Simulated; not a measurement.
Crystal: ZrSeS.

```
CELL_PARAMETERS angstrom
3.75002 0.00000 0.00000
-1.87501 3.24762 0.00000
0.00000 0.00000 6.23482
ATOMIC_POSITIONS crystal
Zr 0.00000 0.00000 0.01251
Se 0.66667 0.33333 0.75338
S 0.33333 0.66667 0.23411
```

The cell comes from a database or a generator and needn't be the stable form of this composition.

* Program: an electronic-structure code
* Task: relaxation of cell and atoms
* Functional: PBEsol
* Potentials or basis: built-in PAW
* Cutoff: 420 eV (not typed: the program's choice for these potentials)
* k mesh: 8 × 8 × 5
* Occupations: fermi-dirac, width 0.05 eV
* Spin: no spin polarisation
* Hubbard terms: Zr d U = 2 eV

At the start: volume 25.31 Å³/atom.

Problem. Where does the relaxation end?

Solution. It ends after 7 steps and the volume is 24.28 Å³/atom (-4.1 %); space group P3m1 (No. 156, to 0.05 Å).

The path:
```csv
step,energy change (eV),largest force (eV/Å),volume (Å³)
1,0.0000,0.0399,75.93
2,-0.0020,0.0541,73.10
3,-0.0053,0.0332,73.87
4,-0.0060,0.0147,73.54
5,-0.0064,0.0132,72.89
6,-0.0065,0.0041,72.85
7,-0.0062,0.0041,72.85
```

Final structure:
```
Zr Se S
1.0
     3.72459    0.00000    0.00000
    -1.86229    3.22559    0.00000
     0.00000    0.00000    6.06414
Zr Se S
1 1 1
Direct
  0.00000 0.00000 0.01295
  0.66667 0.33333 0.74509
  0.33333 0.66667 0.24196
```

Caveat: the plane-wave basis is chosen anew once the cell has moved, so the energies of steps on either side of that aren't comparable; this functional lacks dispersion, which binds the layers, so the pressure and a relaxed spacing across them are unreliable; the PAW data sets come from PBE, with cores solved anew for the run's functional, which leaves a small shift of forces and pressure.

Timing: the PBEsol+U cell relaxation behind this (3 atoms in its input) took 2.1 min of wall time on 2 threads of Intel Xeon at 2.5 GHz (Skylake/Cascade Lake), with a peak memory of 0.5 GiB. The command was `dft run input.yaml --threads 2 --pin off --max-ram 5632MiB --backend cpu --events-out ev --progress --plain --runs-dir out`. The host was shared, so the time is rough. The program was a development build.
